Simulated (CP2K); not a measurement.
Runs of CP2K 2026.2 on ZrGeSe. The structure is tetragonal, space group P4/nmm (No. 129). Conventional cell: a = 3.690 Å, b = 3.690 Å, c = 8.240 Å, α = 90.00°, β = 90.00°, γ = 90.00°. Zr (site symmetry 4mm) is surrounded by 5 Se at 2.77 to 2.88 Å and 4 Ge at 2.88 Å. Around Se (site symmetry 4mm) lie 5 Zr at 2.77 to 2.88 Å. Ge (site symmetry -4m2) is surrounded by 4 Ge at 2.61 Å and 4 Zr at 2.88 Å. 

```csv
task,level,potentials or basis,U,cell,smearing,EPS_DEFAULT,NGRIDS,ADDED_MOS,PLUS_U_METHOD,points a segment of the path (NPOINTS),other keys,gap on the mesh (eV),pressure (GPa),largest force (eV/Å)
band structure,PBEsol+D3(BJ)+U,"POTENTIAL_UZH Zr GTH-PBE-q12, Se GTH-PBE-q6, Ge GTH-PBE-q4; ccGRB-D basis",Zr d U = 1 eV,as given,fermi-dirac 0.1 eV,1.0E-10,4,[24],MULLIKEN,10,cutoff_ry = 720,none,-,0.51
single point,OLYP+D3,"GTH_POTENTIALS Zr GTH-PBE-q12, Se GTH-PBE-q6, Ge GTH-PBE-q4; DZVP-MOLOPT-SR-GTH basis",-,as given,fermi-dirac 0.05 eV,1.0E-9,4,[24],-,-,-,none,(a),0.57
single point,optB86b-vdW,"POTENTIAL_UZH Zr GTH-PBE-q12, Se GTH-PBE-q6, Ge GTH-PBE-q4; TZV2P-MOLOPT-PBE-GTH basis",-,volume scaled by 0.92,methfessel-paxton 0.2 eV,1.0E-9,5,[24],-,-,-,none,17.9,0.45
band structure,LDA-PZ+U,"GTH_POTENTIALS Zr GTH-PADE-q12, Se GTH-PADE-q6, Ge GTH-PADE-q4; SZV-MOLOPT-SR-GTH basis",Zr d U = 4 eV,conventional cell,fermi-dirac 0.1 eV,1.0E-10,4,[14],MULLIKEN,10,-,-,-,(b)
single point,BLYP,"GTH_POTENTIALS Zr GTH-BLYP-q12, Se GTH-BLYP-q6, Ge GTH-BLYP-q4; DZVP-MOLOPT-SR-GTH basis",-,as given,fermi-dirac 0.05 eV,1.0E-9,5,[24],-,-,-,none,10.5,0.59
```

Alike in all rows: no spin polarisation; k mesh 6 × 6 × 3.

Question: Estimate the missing entries.

Answer: (a) -5.1; (b) 1.55.

Caveats: the basis of atomic orbitals isn't converged, which shifts pressures, moduli and gaps; the potentials were made for another functional, which shifts forces and pressure (some runs); this program's U acts on Mulliken populations of all basis functions of the shell, so it isn't the U of plane-wave codes (some runs); energies scatter by some meV and the pressure isn't listed (some runs); U without spin polarisation on a metal has little footing (some runs); pairwise dispersion overbinds metals, which lowers pressure and volume (some runs); a minimal basis gives rough bond lengths, pressures and levels (some runs).

A k mesh can miss the band edges, and the runs leave out spin-orbit coupling on Ge, Se, Zr.

A gap of «none» marks a metal or a gap under the smearing width.

Runs at the PBE level aren't shown here.

Wall-clock times with 6 atoms in the input: LDA-PZ+U band structure, 22 s; PBEsol+D3(BJ)+U band structure, 39 s; BLYP single point, 40 s; OLYP+D3 single point, 41 s; optB86b-vdW single point, 1.9 min. They ran on one thread of Arm Neoverse V1. Launch command of the longest: `OMP_NUM_THREADS=1 cp2k.psmp -i zrgese_scf.inp -o zrgese_scf.out`. The times give a sense of scale, and aren't a controlled comparison. The hosts were shared, so the times are rough.
